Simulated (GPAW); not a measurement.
Write an ASE script for GPAW 26.7.0 that does the following.

- Task: dielectric tensor
- Functional: PBE
- Potentials or basis: GPAW PAW data sets (gpaw-data 1.2.1)
- Cutoff: 500 eV
- Basis: pw
- k mesh: 7 × 7 × 7
- Occupations: fermi-dirac, width 0.001 eV
- Spin: no spin polarisation
- Response ecut: 80 eV
- Maxiter: 150
- Response k mesh: 20 × 20 × 20
- Response bands: 20
- Kernels: ["RPA", "LR0.1", "LR0.3"]
- Coarser k mesh: 14 × 14 × 14

The structure of AlAs lies in AlAs.cif:

```cif
data_AlAs
_cell_length_a 5.66080000
_cell_length_b 5.66080000
_cell_length_c 5.66080000
_cell_angle_alpha 90.00000000
_cell_angle_beta 90.00000000
_cell_angle_gamma 90.00000000
_space_group_name_H-M_alt 'F-43m'
_space_group_name_Hall 'F -4 2 3'
_space_group_IT_number 216
loop_
_space_group_symop_operation_xyz
'x,y,z'
'y,-x,-z'
'-x,-y,z'
'-y,x,-z'
'x,-y,-z'
'y,x,z'
'-x,y,-z'
'-y,-x,z'
'z,x,y'
'-z,y,-x'
'z,-x,-y'
'-z,-y,x'
'-z,x,-y'
'z,y,x'
'-z,-x,y'
'z,-y,-x'
'y,z,x'
'-x,-z,y'
'-y,z,-x'
'x,-z,-y'
'-y,-z,x'
'x,z,y'
'y,-z,-x'
'-x,z,-y'
'x,y+1/2,z+1/2'
'y,-x+1/2,-z+1/2'
'-x,-y+1/2,z+1/2'
'-y,x+1/2,-z+1/2'
'x,-y+1/2,-z+1/2'
'y,x+1/2,z+1/2'
'-x,y+1/2,-z+1/2'
'-y,-x+1/2,z+1/2'
'z,x+1/2,y+1/2'
'-z,y+1/2,-x+1/2'
'z,-x+1/2,-y+1/2'
'-z,-y+1/2,x+1/2'
'-z,x+1/2,-y+1/2'
'z,y+1/2,x+1/2'
'-z,-x+1/2,y+1/2'
'z,-y+1/2,-x+1/2'
'y,z+1/2,x+1/2'
'-x,-z+1/2,y+1/2'
'-y,z+1/2,-x+1/2'
'x,-z+1/2,-y+1/2'
'-y,-z+1/2,x+1/2'
'x,z+1/2,y+1/2'
'y,-z+1/2,-x+1/2'
'-x,z+1/2,-y+1/2'
'x+1/2,y,z+1/2'
'y+1/2,-x,-z+1/2'
'-x+1/2,-y,z+1/2'
'-y+1/2,x,-z+1/2'
'x+1/2,-y,-z+1/2'
'y+1/2,x,z+1/2'
'-x+1/2,y,-z+1/2'
'-y+1/2,-x,z+1/2'
'z+1/2,x,y+1/2'
'-z+1/2,y,-x+1/2'
'z+1/2,-x,-y+1/2'
'-z+1/2,-y,x+1/2'
'-z+1/2,x,-y+1/2'
'z+1/2,y,x+1/2'
'-z+1/2,-x,y+1/2'
'z+1/2,-y,-x+1/2'
'y+1/2,z,x+1/2'
'-x+1/2,-z,y+1/2'
'-y+1/2,z,-x+1/2'
'x+1/2,-z,-y+1/2'
'-y+1/2,-z,x+1/2'
'x+1/2,z,y+1/2'
'y+1/2,-z,-x+1/2'
'-x+1/2,z,-y+1/2'
'x+1/2,y+1/2,z'
'y+1/2,-x+1/2,-z'
'-x+1/2,-y+1/2,z'
'-y+1/2,x+1/2,-z'
'x+1/2,-y+1/2,-z'
'y+1/2,x+1/2,z'
'-x+1/2,y+1/2,-z'
'-y+1/2,-x+1/2,z'
'z+1/2,x+1/2,y'
'-z+1/2,y+1/2,-x'
'z+1/2,-x+1/2,-y'
'-z+1/2,-y+1/2,x'
'-z+1/2,x+1/2,-y'
'z+1/2,y+1/2,x'
'-z+1/2,-x+1/2,y'
'z+1/2,-y+1/2,-x'
'y+1/2,z+1/2,x'
'-x+1/2,-z+1/2,y'
'-y+1/2,z+1/2,-x'
'x+1/2,-z+1/2,-y'
'-y+1/2,-z+1/2,x'
'x+1/2,z+1/2,y'
'y+1/2,-z+1/2,-x'
'-x+1/2,z+1/2,-y'
loop_
_atom_site_label
_atom_site_type_symbol
_atom_site_symmetry_multiplicity
_atom_site_Wyckoff_symbol
_atom_site_fract_x
_atom_site_fract_y
_atom_site_fract_z
_atom_site_occupancy
As1 As 4 c 0.2500000000 0.2500000000 0.2500000000 1
Al1 Al 4 a 0.0000000000 0.0000000000 0.0000000000 1
```

These files were run (other wordings do the same):

run.py

```python
import numpy as np
import spglib
from ase import Atoms
from ase.dft.bandgap import bandgap
from ase.io import read, write
from gpaw import GPAW, PW
from gpaw.response.df import DielectricFunction

atoms = read('AlAs.cif')
cell, positions, numbers = spglib.find_primitive(
    (atoms.cell[:], atoms.get_scaled_positions(), atoms.numbers), symprec=1e-4)
atoms = Atoms(numbers, cell=cell, scaled_positions=positions, pbc=True)

calc = GPAW(mode=PW(500),
            xc='PBE',
            kpts={'size': (7, 7, 7), 'gamma': True},
            occupations={'name': 'fermi-dirac', 'width': 0.001},
            nbands=11,
            convergence={'density': 1e-06},
            maxiter=150,
            txt='gpaw.txt')
atoms.calc = calc
energy = atoms.get_potential_energy()
calc.write('gs.gpw')
write('result.traj', atoms)
print(f'Energy: {energy:.6f} eV')
print('Fermi level:', round(calc.get_fermi_level(), 4), 'eV')
print(f'Gap: {bandgap(calc)[0]:.4f} eV, direct: {bandgap(calc, direct=True)[0]:.4f} eV')

for size in [(14, 14, 14), (20, 20, 20)]:
    name = 'x'.join(str(n) for n in size)
    dense = calc.fixed_density(kpts={'size': size, 'gamma': True},
                               nbands=26, convergence={'bands': 20},
                               update_fermi_level=True, txt=f'dense-{name}.txt')
    dense.write(f'{name}.gpw', mode='all')
    df = DielectricFunction(f'{name}.gpw', frequencies=np.array([0.0]), hilbert=False, eta=0.001,
                            ecut=80, nbands=20, intraband=False, txt=f'df-{name}.txt')
    for xc in ['RPA', 'LR0.1', 'LR0.3']:
        for direction in ['x', 'y', 'z', [0, 1, 1], [1, 0, 1], [1, 1, 0]]:
            e0, e = df.get_macroscopic_dielectric_constant(xc=xc, direction=direction)
            print(f'{name} {xc} {direction}: {e0:.4f} without, {e:.4f} with local fields')
```

Potentials or basis: GPAW PAW data sets (gpaw-data 1.2.1), pw.

Command:

```bash
$ OMP_NUM_THREADS=1 python run.py
```

Results of the run:

```json
{
 "Band gap on the k mesh": "1.54 eV, indirect (least direct gap 2.06 eV)",
 "Electronic dielectric tensor (diagonal)": "8.51"
}
```

Caveat: the long-wavelength limit can be off by a per cent or two.

It took 3.2 min on 1 thread of Arm Neoverse V1, with other jobs on the host, peak memory 0.52 GiB.
